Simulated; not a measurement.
What does the program print for the nuclei with this input?

The cell is a computed structure from the Materials Project (it need not be an observed phase), atoms as given.

```yaml
crystal:
  lattice:
    - [5.598982, 0.0, 0.0]
    - [0.831716, 5.591391, 0.0]
    - [0.507226, 0.13743, 7.387416]
  atoms:
    - { symbol: H, position: [0.723739, 0.125541, 0.748108] }
    - { symbol: H, position: [0.422415, 0.206801, 0.87931] }
    - { symbol: H, position: [0.087075, 0.378093, 0.673881] }
    - { symbol: H, position: [0.401374, 0.100996, 0.161733] }
    - { symbol: H, position: [0.51658, 0.820402, 0.170172] }
    - { symbol: H, position: [0.149295, 0.447418, 0.342534] }
    - { symbol: H, position: [0.867299, 0.592868, 0.351762] }
    - { symbol: H, position: [0.627608, 0.748995, 0.915754] }
    - { symbol: H, position: [0.456268, 0.447696, 0.492461] }
    - { symbol: H, position: [0.461922, 0.447399, 0.998724] }
    - { symbol: H, position: [0.739904, 0.601106, 0.605794] }
    - { symbol: H, position: [0.12649, 0.809212, 0.800517] }
    - { symbol: H, position: [0.175304, 0.750211, 0.509651] }
    - { symbol: H, position: [0.852332, 0.138912, 0.226144] }
    - { symbol: H, position: [0.974586, 0.008662, 0.022047] }
    - { symbol: H, position: [0.944184, 0.044772, 0.477579] }
    - { symbol: Pt, position: [0.498465, 0.002562, 0.499946] }
    - { symbol: Pt, position: [0.991802, 0.477481, 0.003375] }
    - { symbol: O, position: [0.578449, 0.042876, 0.758073] }
    - { symbol: O, position: [0.931488, 0.403237, 0.749476] }
    - { symbol: O, position: [0.409048, 0.953494, 0.240415] }
    - { symbol: O, position: [0.028868, 0.562568, 0.270393] }
    - { symbol: O, position: [0.64235, 0.633579, 0.019538] }
    - { symbol: O, position: [0.324754, 0.344456, 0.49252] }
    - { symbol: O, position: [0.349905, 0.316895, 0.992119] }
    - { symbol: O, position: [0.658366, 0.654677, 0.492782] }
    - { symbol: O, position: [0.108536, 0.788566, 0.935739] }
    - { symbol: O, position: [0.17672, 0.891888, 0.582143] }
    - { symbol: O, position: [0.872194, 0.160829, 0.080764] }
    - { symbol: O, position: [0.804198, 0.130608, 0.412456] }
kpoints:
  mp_grid: { grid: [5, 5, 4] }
scf:
  occupations: { method: fermi_dirac, width: 0.02 }
hamiltonian:
  xc: r2scan
  pseudopotentials: { kind: paw }
output:
  forces: true
  stress: true
  populations: true
  efg:
    quadrupole_moments_barn: { H: 0.00285783, O: -0.02558 }
    contact_densities: true
```

```sh
dft run input.yaml --threads 1 --pin off --max-ram 2560MiB --backend cpu --events-out ev --progress --plain --runs-dir out
```

Of the output, the block on the nuclei alone is shown; the set-up, the SCF iterations, energies, forces and stress are cut. One atom of each set with nearly equal values is shown.

```
--- PAW observables at the nuclei: V_zz in 10²¹ V/m², potentials from the cell's mean, atoms counted from 1 ---
  atom   1  H  V_zz =    +3.214781   η = 0.1114   by run symmetry: allowed   C_q = +0.2221 MHz
            electrostatic potential = -37.275370 V   contact ρ = 2.804226 e/Å³
  atom   2  H  V_zz =    +1.067831   η = 0.2444   by run symmetry: allowed   C_q = +0.0738 MHz
            electrostatic potential = -36.161854 V   contact ρ = 2.293864 e/Å³
  atom   3  H  V_zz =    +2.994700   η = 0.1328   by run symmetry: allowed   C_q = +0.2069 MHz
            electrostatic potential = -37.779095 V   contact ρ = 2.775812 e/Å³
  atom   4  H  V_zz =    +2.776750   η = 0.1554   by run symmetry: allowed   C_q = +0.1919 MHz
            electrostatic potential = -36.333063 V   contact ρ = 2.681103 e/Å³
  atom   5  H  V_zz =    +2.130697   η = 0.1994   by run symmetry: allowed   C_q = +0.1472 MHz
            electrostatic potential = -36.344856 V   contact ρ = 2.533412 e/Å³
  atom   6  H  V_zz =    +1.892843   η = 0.1716   by run symmetry: allowed   C_q = +0.1308 MHz
            electrostatic potential = -36.760507 V   contact ρ = 2.502533 e/Å³
  atom   7  H  V_zz =    +1.550362   η = 0.2829   by run symmetry: allowed   C_q = +0.1071 MHz
            electrostatic potential = -36.808944 V   contact ρ = 2.418452 e/Å³
  atom   8  H  V_zz =    +3.178224   η = 0.0949   by run symmetry: allowed   C_q = +0.2196 MHz
            electrostatic potential = -37.055436 V   contact ρ = 2.792413 e/Å³
  atom   9  H  V_zz =    +2.700411   η = 0.1365   by run symmetry: allowed   C_q = +0.1866 MHz
            electrostatic potential = -37.689035 V   contact ρ = 2.712786 e/Å³
  atom  10  H  V_zz =    +1.718654   η = 0.1467   by run symmetry: allowed   C_q = +0.1188 MHz
            electrostatic potential = -36.306658 V   contact ρ = 2.440648 e/Å³
  atom  11  H  V_zz =    +2.954724   η = 0.0750   by run symmetry: allowed   C_q = +0.2042 MHz
            electrostatic potential = -37.575757 V   contact ρ = 2.744988 e/Å³
  atom  12  H  V_zz =    +2.684373   η = 0.1451   by run symmetry: allowed   C_q = +0.1855 MHz
            electrostatic potential = -37.920938 V   contact ρ = 2.700892 e/Å³
  atom  13  H  V_zz =    +3.926889   η = 0.0995   by run symmetry: allowed   C_q = +0.2714 MHz
            electrostatic potential = -37.652467 V   contact ρ = 2.985365 e/Å³
  atom  14  H  V_zz =    +0.982195   η = 0.1732   by run symmetry: allowed   C_q = +0.0679 MHz
            electrostatic potential = -37.119395 V   contact ρ = 2.307592 e/Å³
  atom  15  H  V_zz =    +1.501005   η = 0.2379   by run symmetry: allowed   C_q = +0.1037 MHz
            electrostatic potential = -37.162313 V   contact ρ = 2.412352 e/Å³
  atom  16  H  V_zz =    +2.650774   η = 0.1410   by run symmetry: allowed   C_q = +0.1832 MHz
            electrostatic potential = -37.875632 V   contact ρ = 2.704799 e/Å³
  atom  17  Pt V_zz =   +14.556435   η = 0.4009   by run symmetry: allowed
            electrostatic potential = -16104.587696 V   contact ρ = 12079095.082682 e/Å³
  atom  18  Pt V_zz =   +12.769015   η = 0.9187   by run symmetry: allowed
            electrostatic potential = -16104.325449 V   contact ρ = 12079090.666941 e/Å³
  atom  19  O  V_zz =   -12.999569   η = 0.5959   by run symmetry: allowed   C_q = +8.0405 MHz
            electrostatic potential = -618.639501 V   contact ρ = 2151.823029 e/Å³
  atom  20  O  V_zz =   -14.894745   η = 0.7099   by run symmetry: allowed   C_q = +9.2127 MHz
            electrostatic potential = -619.283698 V   contact ρ = 2152.254528 e/Å³
  atom  21  O  V_zz =   -14.016741   η = 0.1953   by run symmetry: allowed   C_q = +8.6697 MHz
            electrostatic potential = -617.733472 V   contact ρ = 2149.819733 e/Å³
  atom  22  O  V_zz =   -13.218385   η = 0.0794   by run symmetry: allowed   C_q = +8.1759 MHz
            electrostatic potential = -618.355939 V   contact ρ = 2150.093454 e/Å³
  atom  23  O  V_zz =   -12.691762   η = 0.6329   by run symmetry: allowed   C_q = +7.8501 MHz
            electrostatic potential = -618.466695 V   contact ρ = 2151.765517 e/Å³
  atom  24  O  V_zz =   -12.261919   η = 0.6103   by run symmetry: allowed   C_q = +7.5843 MHz
            electrostatic potential = -619.261014 V   contact ρ = 2151.619507 e/Å³
  atom  25  O  V_zz =   -10.442158   η = 0.0332   by run symmetry: allowed   C_q = +6.4587 MHz
            electrostatic potential = -617.698587 V   contact ρ = 2150.267968 e/Å³
  atom  26  O  V_zz =   -11.658717   η = 0.7763   by run symmetry: allowed   C_q = +7.2112 MHz
            electrostatic potential = -619.164613 V   contact ρ = 2151.607716 e/Å³
  atom  27  O  V_zz =   -14.037122   η = 0.7256   by run symmetry: allowed   C_q = +8.6823 MHz
            electrostatic potential = -619.486546 V   contact ρ = 2151.745960 e/Å³
  atom  28  O  V_zz =   -13.437505   η = 0.6680   by run symmetry: allowed   C_q = +8.3114 MHz
            electrostatic potential = -619.268247 V   contact ρ = 2152.155573 e/Å³
  atom  29  O  V_zz =   -11.886005   η = 0.2339   by run symmetry: allowed   C_q = +7.3518 MHz
            electrostatic potential = -618.815760 V   contact ρ = 2150.396945 e/Å³
  atom  30  O  V_zz =   -13.378080   η = 0.6364   by run symmetry: allowed   C_q = +8.2746 MHz
            electrostatic potential = -619.520995 V   contact ρ = 2151.436305 e/Å³
```

The run took 4.8 min of wall time (4.8 min of CPU time) and 1.5 GiB at its peak, on 1 thread of Arm Neoverse V2 (aarch64; 8 cores open to the job, memory cap 2.5 GiB, no GPU), a shared host with a load of 0.5 a core.

At this cell the r2SCAN pressure is -5 GPa, so with r2SCAN the cell would shrink if it were relaxed. The entry's cell may itself be off. The largest force is 0.6 eV/Å, so the atoms aren't at the calculated equilibrium and relaxing them would move these values. Spin–orbit coupling is left out, which by the program's warning shifts gradients at and beside heavy atoms such as Pt by some per cent, and by up to a factor of two. With these PAW files V_zz is typically within 2 to 3 % of all-electron values, but misses above 10 % occur on Pt. The lattice is static: at room temperature water may turn and average the couplings of its hydrogen.
